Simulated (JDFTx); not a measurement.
# MoPd under changes of volume

One of the cells (15.434 Å³/atom); the others are scaled copies at fixed shape and fractional positions:

```xyz
2
Lattice="2.7939 0.0000 0.0000 -1.3969 2.4196 0.0000 0.0000 0.0000 4.5664" Properties=species:S:1:pos:R:3 pbc="T T T"
Pd    0.0000    1.6131    0.0000
Mo    1.3969    0.8065    2.2832
```

The cell comes from a database or a generator and needn't be the stable form of this composition.

```yaml
Program: JDFTx 1.7.0 (patched build)
Functional: PBEsol
Potentials_or_basis: PseudoDojo-SR-PBEsol-0.4.1-standard with smoothed tails
Cutoff: 1116 eV
Density_cutoff: 8925 eV
k_mesh: 11 × 11 × 6
Occupations: fermi-dirac, width 0.05 eV
Spin: no spin polarisation
```

| volume (Å³/atom) | energy over the lowest point (meV/atom) | pressure (GPa) |
| --- | --- | --- |
| 14.508 | 2.93 | 4.4 |
| 14.817 | 0.00 | -1.1 |
| 15.126 | 7.06 | -6.0 |
| 15.434 | 22.97 | -10.3 |
| 15.743 | 46.74 | -14.2 |
| 16.052 | ? | ? |
| 16.361 | 114.26 | -20.5 |

Problem. What does the run at 16.052 Å³/atom give?

Solution. Energy over the lowest point 77.43 meV/atom; pressure -17.6 GPa.

Worked out: A Birch-Murnaghan fit of order 3 (a polynomial in V^(-2/3)) to the other rows has its minimum at 14.75 Å³/atom with B0 = V·E''(V) = 255 GPa and B' = 4.9 at fixed shape and positions, which overstates the stiffness. It gives 77.44 meV/atom at 16.052 Å³/atom, against the run's 77.43, and -dE/dV = -17.6 GPa, against -17.6.

Energies are extrapolated to zero smearing.

Caveats: this set's palladium file may shift the pressure by some GPa.

Run times: 7 timed runs behind this (PBEsol equation of state; inputs of 2 atoms) took 1.8 to 2.3 min of wall time each (median 2.1 min), on one thread of Intel Xeon at 2.7 GHz. Launch command: `jdftx -c 1 -i MoPd.in -o MoPd.out`. The hosts were shared with other jobs.
